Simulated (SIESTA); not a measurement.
Crystal: MnPt.

```
Pt Mn
1.0
     2.83000    0.00000    0.00000
     0.00000    2.83000    0.00000
     0.00000    0.00000    3.66000
Pt Mn
1 1
Direct
  0.50000 0.50000 0.50000
  0.00000 0.00000 0.00000
```

Alike in all runs: program SIESTA 5.4.2; functional PBEsol; potentials or basis PseudoDojo 0.4 standard (PBEsol files); basis DZP (energy shift 0.003 Ry; two zetas on semicore shells); grid cutoff 800 Ry; energy shift 0.003 Ry; k mesh 9 × 9 × 7; occupations fermi-dirac, width 0.05 eV.

The same cell was started in several ways:

```csv
start,free energy over the lowest (meV/atom),net moment (μB),site or absolute moments (μB),gap
"collinear spin, fm_larger start of up to 5.5 μB",0.0,4.21,Pt +0.18; Mn +4.03,none (metal or under the smearing width)
"collinear spin, ferromagnetic start of up to 4 μB",0.0,4.21,Pt +0.18; Mn +4.03,none (metal or under the smearing width)
"collinear spin, zero start",491.9,0.00,-,none (metal or under the smearing width)
```

The spin-polarised runs without a constraint all converged, yet they end up to 492 meV/atom apart: a converged run can sit in a state that isn't the lowest. A still lower state may exist.

Caveats: the basis of atomic orbitals isn't converged, which shifts pressures, moduli and gaps.

Cost: 3 timed runs behind this (PBEsol single point; inputs of 2 atoms) took 82 to 98 s of wall time each, on one thread of Arm Neoverse V2. Launch command of the longest: `siesta < MnPt.fdf > MnPt.out 2>&1`. The hosts were shared with other jobs.
